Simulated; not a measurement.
# CoC2S2N2 (C2/m): reference runs

How does CoC2S2N2 come out in PBE? The cell is run as given and disturbed.

Program: an electronic-structure code. These are calculated values, not measurements. Logs are shortened: lines on timing, memory, paths and dates and some standing lists are left out, and cuts for length are marked.

## 1. The structure

It takes space group C2/m (No. 12, monoclinic). The conventional cell has a = 10.596 Å, b = 3.725 Å, c = 6.166 Å, α = 90.00°, β = 105.86°, γ = 90.00°. Co (site symmetry 2/m) has 2 N at 2.03 Å as nearest neighbours. S (site symmetry m) is surrounded by 1 C at 1.66 Å. N (site symmetry m) has 1 C at 1.14 Å as nearest neighbours. C (site symmetry m) is surrounded by 1 N at 1.14 Å.

## 2. Single point, PBE, collinear spin, ferromagnetic start

input.yaml reads:

```yaml
crystal:
  lattice:
    - [5.29795, -1.86252, 0.0]
    - [5.29795, 1.86252, 0.0]
    - [-1.6852909824, 0.0, 5.9311870941]
  atoms:
    - { symbol: Co, position: [0.0, 0.0, 0.0], spin: 2.0 }
    - { symbol: S, position: [0.38148, 0.38148, 0.73194] }
    - { symbol: S, position: [0.61852, 0.61852, 0.26806] }
    - { symbol: "N", position: [0.13805, 0.13805, 0.82706] }
    - { symbol: "N", position: [0.86195, 0.86195, 0.17294] }
    - { symbol: C, position: [0.23557, 0.23557, 0.78138] }
    - { symbol: C, position: [0.76443, 0.76443, 0.21862] }
hamiltonian:
  xc: pbe
  pseudopotentials: { kind: paw }
magnetization:
  spin_polarized: true
kpoints:
  mp_grid: { grid: [8, 8, 5] }
scf:
  occupations: { method: fermi_dirac, width: 0.05 }
output:
  forces: true
  stress: true
  eigenvalues: true
```

Potentials or basis: built-in PAW.

Run with:

```bash
$ dft run input.yaml --threads 4 --pin off --max-ram 11264MiB --backend cpu --events-out ev --progress --plain --runs-dir out
```

Output:

```text
Warning: RAYON_NUM_THREADS=4 ignored (pool sized by the plan → 4); use --threads N
Engine: dft, aarch64-unknown-linux-gnu
Pseudopotentials: kind: paw
Pseudopotential: Co, paw, valence charge 17, recommended cutoff 420 eV (normal), Co.paw
Pseudopotential: S, paw, valence charge 6, recommended cutoff 420 eV (normal), S.paw
Pseudopotential: N, paw, valence charge 5, recommended cutoff 420 eV (normal), N.paw
Pseudopotential: C, paw, valence charge 4, recommended cutoff 420 eV (normal), C.paw
Functional definition: PBE
  parameter kappa = 0.804
  parameter beta = 0.06672455060314922
  exchange = pbe_x(kappa = kappa, mu = beta*pi^2/3)
  correlation = pbe_c(beta = beta)
Crystal: 7 atoms, lattice volume = 117.052 Å³
Basis set: ecut = 420 eV, 2277 PW (Γ), exchange–correlation on 80×80×90 points (8 copies of the dense FFT grid, shifted against one another)
Bands: 32, of which v1, the nominal top of the filled ones, is band 24 counted from 1 (23 counted from 0)
Symmetry: 4 space group operations
Space group: C2/m (ITA 12), of the structure as read, at distance tolerance 4.9e-5 Å
Magnetic group: BNS 12.58 (UNI 65), of the structure as read, at distance tolerance 4.9e-5 Å
k-points: 93 of 320
Non-local potential: Co, projectors of the file, l = 0: 3, l = 1: 2, l = 2: 3, l = 3: 1
Non-local potential: S, projectors of the file, l = 0: 2, l = 1: 2, l = 2: 2
Non-local potential: N, projectors of the file, l = 0: 2, l = 1: 2, l = 2: 1
Non-local potential: C, projectors of the file, l = 0: 2, l = 1: 2, l = 2: 1
PAW form: soft (Blöchl's): semilocal exchange-correlation on the pseudo side does not see the compensation charge
PAW one-centre angular grid: Co, 590 points (default); XC on 64 Gauss nodes
PAW one-centre angular grid: S, 110 points (default); XC on 64 Gauss nodes
PAW one-centre angular grid: N, 110 points (default); XC on 64 Gauss nodes
PAW one-centre angular grid: C, 110 points (default); XC on 64 Gauss nodes
Initial density: superposition of atomic densities (chi_scale 0.1, normalization cell, long waves kept (reshape's long-wave potential 0.20 eV rms))
Starting moments: Σ|m| = 2 μB on 1 of 7 sites
Initial wavefunctions: pseudopotential atomic-orbital guess
Functional: x = pbe(κ = 0.804, μ = 0.2195149727645171), c = pbe(β = 0.06672455060314922)
SCF iter   1: F=—  HF=-8199.616417 eV  |F-HF|=—  |Δ(HF+E_count)|=         —  Δρ=1.21e-1 (↑5.72e-2 ↓1.21e-1)  dr2=3.46e1  dr2_m=1.55e0  M=1.004 μB ∫|m|=1.103 μB  β_m=0.30  ethr=3.10e-3  ⟨swp⟩=6.8  Hψ=28844  notcnv=0  defer=1
Mixer restart at iter 1: flushing history
preconditioner: auto → Kerker (q_TF=auto, 2.343 Å⁻¹)  [metal: Δε(μ)=0.011 eV  Ē_g=10.896 eV  σ=0.050 eV  W_gap=0.06  n_scr=24 (ndim 8)  ℏωp=21.4 eV  f_vac=0.046  D(μ)=2.29/eV (n_scr^D=12)]
spin=Collinear: Kerker preconditioning applied to the charge; magnetization (m = ρ↑ − ρ↓) channel mixes plain (no charge-response kernel on spin).
SCF iter   2: F=—  HF=-8199.552148 eV  |F-HF|=—  |Δ(HF+E_count)|=   6.43e-2  Δρ=5.00e-2 (↑3.83e-2 ↓5.00e-2)  dr2=6.30e0  dr2_m=9.22e-1  M=1.018 μB ∫|m|=1.101 μB  β_m=0.37  ethr=3.10e-3  ⟨swp⟩=3.0  Hψ=14714  notcnv=0  defer=361
SCF iter   3: F=—  HF=-8198.683527 eV  |F-HF|=—  |Δ(HF+E_count)|=   8.69e-1  Δρ=3.03e-2 (↑2.19e-2 ↓3.03e-2)  dr2=3.03e0  dr2_m=3.11e-1  M=1.004 μB ∫|m|=1.102 μB  β_m=0.51  ethr=3.10e-3  ⟨swp⟩=3.1  Hψ=12380  notcnv=0  defer=316
SCF iter   4: F=—  HF=-8197.948848 eV  |F-HF|=—  |Δ(HF+E_count)|=   7.35e-1  Δρ=1.23e-2 (↑1.23e-2 ↓1.13e-2)  dr2=5.31e-1  dr2_m=9.72e-3  M=1.003 μB ∫|m|=1.121 μB  β_m=0.72  ethr=3.10e-3  ⟨swp⟩=2.9  Hψ=11811  notcnv=0  defer=304
SCF iter   5: F=—  HF=-8198.019024 eV  |F-HF|=—  |Δ(HF+E_count)|=   7.02e-2  Δρ=8.16e-3 (↑7.57e-3 ↓8.16e-3)  dr2=2.38e-1  dr2_m=5.53e-3  M=1.010 μB ∫|m|=1.134 μB  β_m=0.80  ethr=1.13e-3  ⟨swp⟩=2.3  Hψ=9621  notcnv=0  defer=247
[... 17 lines left out ...]
SCF iter   1: F=—  HF=-8198.038843 eV  |F-HF|=—  |Δ(HF+E_count)|=         —  Δρ=2.77e-6 (↑2.76e-6 ↓2.77e-6)  dr2=3.00e-8  dr2_m=5.41e-10  M=1.014 μB ∫|m|=1.154 μB  ethr=6.37e-11  ⟨swp⟩=1.0  Hψ=29515  notcnv=0
preconditioner: auto → Kerker (q_TF=auto, 2.343 Å⁻¹)  [metal: Δε(μ)=0.019 eV  Ē_g=10.644 eV  σ=0.050 eV  W_gap=0.09  n_scr=24 (ndim 8)  ℏωp=21.4 eV  f_vac=0.104  D(μ)=2.15/eV (n_scr^D=10)]
spin=Collinear: Kerker preconditioning applied to the charge; magnetization (m = ρ↑ − ρ↓) channel mixes plain (no charge-response kernel on spin).
SCF iter   2: F=—  HF=-8198.124644 eV  |F-HF|=—  |Δ(HF+E_count)|=   8.58e-2  Δρ=2.61e-2 (↑1.56e-2 ↓2.61e-2)  dr2=4.58e-1  dr2_m=2.58e-1  M=2.113 μB ∫|m|=2.213 μB  ethr=2.13e-6  ⟨swp⟩=1.1  Hψ=34871  notcnv=0
SCF iter   3: F=—  HF=-8198.081858 eV  |F-HF|=—  |Δ(HF+E_count)|=   4.28e-2  Δρ=3.26e-3 (↑3.14e-3 ↓3.26e-3)  dr2=3.40e-2  dr2_m=2.51e-3  M=2.899 μB ∫|m|=2.982 μB  ethr=3.17e-6  ⟨swp⟩=1.0  Hψ=22610  notcnv=0
SCF iter   4: F=—  HF=-8198.084274 eV  |F-HF|=—  |Δ(HF+E_count)|=   2.42e-3  Δρ=6.51e-4 (↑1.55e-4 ↓6.51e-4)  dr2=4.07e-4  dr2_m=1.08e-4  M=2.983 μB ∫|m|=3.074 μB  ethr=2.13e-6  ⟨swp⟩=1.0  Hψ=18814  notcnv=0
SCF iter   5: F=—  HF=-8198.084336 eV  |F-HF|=—  |Δ(HF+E_count)|=   6.27e-5  Δρ=8.80e-5 (↑4.18e-5 ↓8.80e-5)  dr2=8.99e-6  dr2_m=2.32e-6  M=2.983 μB ∫|m|=3.073 μB  ethr=1.48e-6  ⟨swp⟩=1.0  Hψ=16742  notcnv=0
SCF iter   6: F=—  HF=-8198.084337 eV  |F-HF|=—  |Δ(HF+E_count)|=   1.14e-6  Δρ=9.65e-6 (↑9.65e-6 ↓8.72e-6)  dr2=3.74e-7  dr2_m=2.85e-8  M=2.983 μB ∫|m|=3.073 μB  ethr=3.16e-8  ⟨swp⟩=1.0  Hψ=17118  notcnv=0
SCF iter   7: F=-8198.084337 eV  HF=-8198.084337 eV  |F-HF|=1.59e-8  |Δ(HF+E_count)|=   4.09e-8  Δρ=2.63e-6 (↑2.18e-6 ↓2.63e-6)  dr2=1.68e-8  dr2_m=4.44e-10  M=2.983 μB ∫|m|=3.073 μB  ethr=2.13e-10  ⟨swp⟩=1.3  Hψ=16916  notcnv=0
this SCF's setup event announced max_iter 8: a cap that the engine derives, which gives way to 184 iterations because this look along open shells stands lower than the state that it set out from. From here on the SCF can send more iterations than it announced.
SCF iter   8: F=-8198.084337 eV  HF=-8198.084337 eV  |F-HF|=1.57e-8  |Δ(HF+E_count)|=  1.06e-10  Δρ=2.64e-6 (↑2.16e-6 ↓2.64e-6)  dr2=1.67e-8  dr2_m=4.53e-10  M=2.983 μB ∫|m|=3.073 μB  ethr=3.58e-11  ⟨swp⟩=1.0  Hψ=19097  notcnv=0
SCF 2 converged in 8 iterations: F = -8198.084337 eV  dr2 = 1.67e-8
iter 1 solved again at ethr=3.53e-11 eV; its pass at ethr=3.10e-3 eV (dr2=1.66e-8 eV) is discarded
SCF iter   1: F=—  HF=-8198.084337 eV  |F-HF|=—  |Δ(HF+E_count)|=         —  Δρ=2.64e-6 (↑2.16e-6 ↓2.64e-6)  dr2=1.66e-8  dr2_m=4.58e-10  M=2.983 μB ∫|m|=3.073 μB  β_m=0.30  ethr=3.53e-11  ⟨swp⟩=1.1  Hψ=23085  notcnv=0
preconditioner: auto → Kerker (q_TF=auto, 2.343 Å⁻¹)  [metal: Δε(μ)=0.029 eV  Ē_g=10.778 eV  σ=0.050 eV  W_gap=0.14  n_scr=24 (ndim 8)  ℏωp=21.4 eV  f_vac=0.103  D(μ)=1.12/eV (n_scr^D=4)]
spin=Collinear: Kerker preconditioning applied to the charge; magnetization (m = ρ↑ − ρ↓) channel mixes plain (no charge-response kernel on spin).
SCF iter   2: F=-8198.084337 eV  HF=-8198.084337 eV  |F-HF|=5.77e-9  |Δ(HF+E_count)|=   2.49e-9  Δρ=1.49e-6 (↑7.93e-7 ↓1.49e-6)  dr2=7.26e-9  dr2_m=8.30e-10  M=2.983 μB ∫|m|=3.073 μB  ethr=3.53e-11  ⟨swp⟩=5.1  Hψ=18196  notcnv=0
SCF 3 converged in 2 iterations: F = -8198.084337 eV  dr2 = 7.26e-9
SCF converged after 2 iterations
Magnetization: 2.9830 μB (24.9915 up, 22.0085 down)
Absolute magnetization: 3.0728 μB (∫|ρ↑−ρ↓|, with the PAW one-centre terms)
Spin contamination: 0.0161 ħ² per cell (⟨S²⟩ above its minimum at these occupations)
Per-site moments (μB) at R_I (Å): [(2.300034781971636, 0.8382405048526681), (0.06220026152043312, 0.6829124497441691), (0.06220026152043339, 0.6829124497441701), (0.03713831187734553, 0.4714361495601486), (0.03713831187734547, 0.4714361495601485), (-0.0021812898326391936, 0.4714361495601486), (-0.002181289832639203, 0.4714361495601485)]
Free energy (F): -8198.084337 eV
Harris-Foulkes:  -8198.084337 eV  (|F-HF|=5.77e-9)
Internal energy: -8198.073079 eV  (E = F + TS)
E sigma→0 (E₀):  -8198.078708 eV
Entropy (-TS):   -0.011259 eV (-1.608 meV/atom)
Fermi energy:    4.040104 eV
--- Per-component energies (eV) ---
  E_band       = -601.395248
  E_kinetic    = 1091.484392
  E_local      = -6417.318929  (includes V_loc(G=0)·N_el)
  E_nonlocal   = 671.555252
  E_hartree    = 2622.176338
  E_xc         = -559.305891
  E_vxc        = -637.606092  (∫ρ·V_xc dr)
  E_paw        = -3172.517452  (= ΣΔE_a)
  E_vpaw       = -553.858152  (= ΣTr[D̂ρ^β])
  E_aug_tail   = 0.000311  (compensation charges beyond the density's cutoff)
  E_ewald      = -2434.147100
  E_smearing   = -0.011259  (= −TS)
  E_closure    = -0.000000  (closes the sum)
  Σ components = -8198.084337   (vs F -8198.084337, Δ=0.00e0)
--- Forces (eV/Å), atoms counted from 1 ---
  atom   1  Co     0.00000000     0.00000000     0.00000000
  atom   2  S      0.07020713     0.00000000     0.24085769
  atom   3  S     -0.07020713     0.00000000    -0.24085769
  atom   4  N     -3.79509859     0.00000000     1.07882567
  atom   5  N      3.79509859     0.00000000    -1.07882567
  atom   6  C      3.39694222     0.00000000    -0.68988825
  atom   7  C     -3.39694222     0.00000000     0.68988825
  max |Σ_I F_I| component: 2.22e-16 eV/Å
--- Stress (GPa, compression-positive) ---
        9.073750       0.000000      -1.712389
        0.000000      -0.435808       0.000000
       -1.712412       0.000000       0.044639
  P = ⅓ Tr σ = 2.8942 GPa (28.942 kbar)
--- Band table (eV; the first three rows and the last of 186) ---
  k-point 0 ↑: bands = ["-92.4902", "-56.2317", "-55.7162", "-55.3058", "-14.5955", "-14.2198", "-10.4525", "-10.3087", "-4.3477", "-3.6243", "-2.3119", "-1.6403", "-0.9413", "-0.9371", "-0.0285", "0.0049", "0.5139", "0.8300", "1.3021", "2.1127", "2.2058", "2.2216", "2.2935", "3.7783", "3.8358", "7.3503", "7.7659", "8.3532", "9.2059", "9.3621", "9.7860", "10.2091"]
  k-point 1 ↑: bands = ["-92.4902", "-56.2317", "-55.7162", "-55.3058", "-14.5864", "-14.2288", "-10.4558", "-10.3121", "-4.3435", "-3.6326", "-2.2188", "-1.5773", "-0.9325", "-0.9111", "-0.1719", "-0.0618", "0.5065", "0.7818", "1.3350", "2.1155", "2.1155", "2.2174", "2.2610", "3.8459", "3.8591", "7.5251", "7.8141", "8.5988", "9.2477", "9.3504", "9.7531", "10.1064"]
  k-point 2 ↑: bands = ["-92.4903", "-56.2317", "-55.7162", "-55.3058", "-14.5706", "-14.2443", "-10.4613", "-10.3176", "-4.3367", "-3.6422", "-2.0895", "-1.3727", "-0.9238", "-0.8642", "-0.5081", "-0.1211", "0.4933", "0.6734", "1.3318", "2.0734", "2.1341", "2.1980", "2.1987", "3.8955", "3.9146", "7.9304", "8.0323", "8.6723", "9.3014", "9.3279", "9.6889", "10.0567"]
  k-point 92 ↓: bands = ["-89.5759", "-53.0652", "-52.9344", "-52.7129", "-14.4460", "-14.1571", "-10.5651", "-10.1427", "-2.9540", "-2.7625", "-2.6040", "-2.0568", "-1.0715", "-0.7385", "-0.4832", "-0.2986", "1.2431", "2.1710", "2.9318", "3.3078", "3.3637", "3.3922", "4.3304", "5.4541", "5.5993", "8.3430", "8.3527", "8.9561", "8.9978", "9.2898", "9.3815", "10.7091"]
```

Run time: 86 s. Hardware: 4 threads of Arm Neoverse V1, shared host; peak memory 1.7 GiB.

Results:

```
Free energy            : -8198.0843 eV
Pressure               : 2.9 GPa
Largest force          : 3.945 eV/Å
Band gap on the k mesh : none (metal or under the smearing width)
Net moment             : 2.98 μB per cell
Absolute moment        : 3.07 μB per cell
Site moments           : Co +2.30; S +0.06; N +0.04; C -0.00 μB
```

Forces in eV/Å, atoms in the order of the input:
```
Co   0.000  0.000  0.000
S    0.070  0.000  0.241
S   -0.070  0.000 -0.241
N   -3.795  0.000  1.079
N    3.795  0.000 -1.079
C    3.397  0.000 -0.690
C   -3.397  0.000  0.690
```

Stress tensor (GPa, compression positive):
```
 9.07  0.00 -1.71
 0.00 -0.44  0.00
-1.71  0.00  0.04
```

Levels at points of the mesh, in eV from the Fermi level:
Spin up:
| k point | band 22 | band 23 | band 24 | band 25 | band 26 | band 27 | band 28 | band 29 |
| --- | --- | --- | --- | --- | --- | --- | --- | --- |
| (0.00, 0.00, 0.00) | -1.82 | -1.75 | -0.26 | -0.20 | 3.31 | 3.73 | 4.31 | 5.17 |
| (0.00, -0.50, 0.00) | -1.99 | -1.82 | -0.68 | -0.25 | 3.74 | 3.86 | 4.40 | 4.62 |
| (-0.50, -0.50, 0.00) | -1.39 | -0.96 | -0.72 | -0.10 | 4.11 | 4.14 | 4.39 | 4.74 |
Spin down:
| k point | band 20 | band 21 | band 22 | band 23 | band 24 | band 25 |
| --- | --- | --- | --- | --- | --- | --- |
| (0.00, 0.00, 0.00) | -1.55 | -0.46 | -0.07 | 0.00 | 1.12 | 2.03 |
| (0.00, -0.50, 0.00) | -1.81 | -0.57 | -0.30 | 0.26 | 1.26 | 1.78 |
| (-0.50, -0.50, 0.00) | -0.76 | -0.71 | -0.63 | 0.18 | 1.49 | 1.72 |

Caveat: a cell with one magnetic atom can't hold antiferromagnetic order, which such compounds often take; forces of over 1 eV/Å show positions far from the minimum, so gaps and moduli don't describe the material at rest.

## 3. Single point, PBE, collinear spin, ferromagnetic start (atoms moved at random, drawn with an rms of 0.05 Å)

input.yaml reads:

```yaml
crystal:
  lattice:
    - [5.29795, -1.86252, 0.0]
    - [5.29795, 1.86252, 0.0]
    - [-1.6852909824, 0.0, 5.9311870941]
  atoms:
    - { symbol: Co, position: [-0.001006, 0.003161, -0.002501], spin: 2.0 }
    - { symbol: S, position: [0.386678, 0.372274, 0.731956] }
    - { symbol: S, position: [0.620633, 0.618771, 0.270661] }
    - { symbol: "N", position: [0.128022, 0.142314, 0.82649] }
    - { symbol: "N", position: [0.864344, 0.866483, 0.173227] }
    - { symbol: C, position: [0.247812, 0.232742, 0.787021] }
    - { symbol: C, position: [0.759578, 0.770551, 0.213771] }
hamiltonian:
  xc: pbe
  pseudopotentials: { kind: paw }
magnetization:
  spin_polarized: true
kpoints:
  mp_grid: { grid: [8, 8, 5] }
scf:
  occupations: { method: fermi_dirac, width: 0.05 }
output:
  forces: true
  stress: true
  eigenvalues: true
  write_density: true
  write_potential: true
  elf: true
  volumetric_format: npy
```

Potentials or basis: built-in PAW.

Run with:

```bash
$ dft run input.yaml --threads 4 --pin off --max-ram 11264MiB --backend cpu --events-out ev --progress --plain --runs-dir out
```

Wall time 2.1 min (4 threads of Arm Neoverse V1, shared host); peak memory 2.6 GiB.

Results (log left out):

```yaml
Free_energy: -8198.1101 eV
Pressure: -3.8 GPa
Largest_force: 4.071 eV/Å
Band_gap_on_the_k_mesh: none (metal or under the smearing width)
Net_moment: 1.02 μB per cell
Absolute_moment: 1.19 μB per cell
Site_moments: Co +0.89; S +0.01; N +0.01; C -0.00 μB
```

Forces in eV/Å, atoms in the order of the input:
```
Co   0.024  0.025  0.187
S    1.788 -0.047  0.387
S    0.205  0.091 -0.911
N    1.194 -0.266  0.225
N    2.915  0.021 -1.163
C   -3.973  0.277  0.844
C   -2.153 -0.102  0.431
```

Stress tensor (GPa, compression positive):
```
-5.31  0.02  2.02
 0.02 -2.28  0.09
 2.02  0.09 -3.91
```

Levels at points of the mesh, in eV from the Fermi level:
Spin up:
| k point | band 22 | band 23 | band 24 | band 25 | band 26 | band 27 |
| --- | --- | --- | --- | --- | --- | --- |
| (0.00, 0.00, 0.00) | -1.18 | -1.01 | 0.07 | 0.49 | 2.99 | 3.46 |
| (0.00, -0.50, 0.00) | -1.19 | -0.78 | -0.25 | 0.40 | 3.23 | 3.63 |
| (-0.50, 0.00, 0.00) | -1.17 | -0.78 | -0.26 | 0.33 | 3.36 | 3.71 |
| (-0.50, -0.50, 0.00) | -1.05 | -0.87 | -0.08 | 0.13 | 3.70 | 3.90 |
Spin down:
| k point | band 19 | band 20 | band 21 | band 22 | band 23 | band 24 | band 25 | band 26 | band 27 | band 28 |
| --- | --- | --- | --- | --- | --- | --- | --- | --- | --- | --- |
| (0.00, 0.00, 0.00) | -1.99 | -1.94 | -0.74 | -0.41 | -0.37 | 1.19 | 1.24 | 3.12 | 3.49 | 4.22 |
| (0.00, -0.50, 0.00) | -2.29 | -2.04 | -0.69 | -0.49 | -0.22 | 0.96 | 1.42 | 3.26 | 3.72 | 3.91 |
| (-0.50, 0.00, 0.00) | -2.28 | -2.06 | -0.71 | -0.48 | -0.22 | 0.91 | 1.43 | 3.38 | 3.79 | 3.98 |
| (-0.50, -0.50, 0.00) | -1.54 | -1.09 | -0.76 | -0.66 | -0.60 | 1.03 | 1.36 | 3.73 | 3.97 | 4.19 |

Caveat: a cell with one magnetic atom can't hold antiferromagnetic order, which such compounds often take.
